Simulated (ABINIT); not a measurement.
The system is TiS2.

```xyz
3
Lattice="3.4120 0.0000 0.0000 -1.7060 2.9549 0.0000 0.0000 0.0000 5.6950" Properties=species:S:1:pos:R:3 pbc="T T T"
Ti    0.0000    0.0000    0.0000
S     1.7060    0.9850    4.2713
S     0.0000    1.9699    1.4238
```

* Program: ABINIT 10.8.3 (patched build)
* Task: relaxation of cell and atoms
* Functional: PBEsol
* Potentials or basis: JTH PAW PBE v2.0
* Cutoff: 544 eV
* k mesh: 9 × 9 × 5
* Occupations: fermi-dirac, width 0.05 eV
* Spin: no spin polarisation

At the start: pressure -3.4 GPa; volume 19.14 Å³/atom.

Where does the relaxation end?

Over 6 steps the energy falls by 8.3 meV/atom and the volume is 18.44 Å³/atom (-3.7 %); space group P-3m1 (No. 164, to 0.05 Å).

The path:
```tsv
step	energy change (eV)	largest force (eV/Å)	pressure (GPa)	volume (Å³)
1	0.0000	0.2497	-3.36	57.42
2	-0.0117	0.1111	-2.24	56.83
3	-0.0212	0.1469	0.03	55.68
4	-0.0220	0.1341	0.05	55.62
5	-0.0248	0.0043	-0.03	55.29
6	-0.0248	0.0122	-0.03	55.31
```

Final structure:
```cif
data_structure
_symmetry_space_group_name_H-M 'P 1'
_symmetry_Int_Tables_number 1
_cell_length_a 3.3490
_cell_length_b 3.3490
_cell_length_c 5.6942
_cell_angle_alpha 90.000
_cell_angle_beta 90.000
_cell_angle_gamma 120.000
_cell_volume 55.31
loop_
_atom_site_label
_atom_site_type_symbol
_atom_site_fract_x
_atom_site_fract_y
_atom_site_fract_z
_atom_site_occupancy
Ti1 Ti 0.00000 0.00000 0.00000 1
S1 S 0.66667 0.33333 0.74909 1
S2 S 0.33333 0.66667 0.25091 1
```

Caveat: the PAW data sets were made with another functional, which shifts forces and pressure a little.

The PBEsol cell relaxation behind this (3 atoms in its input) took 7 min of wall time on one thread of Arm Neoverse V1. Command: `abinit run.abi > log 2>&1`. The host was shared, so the time is rough.
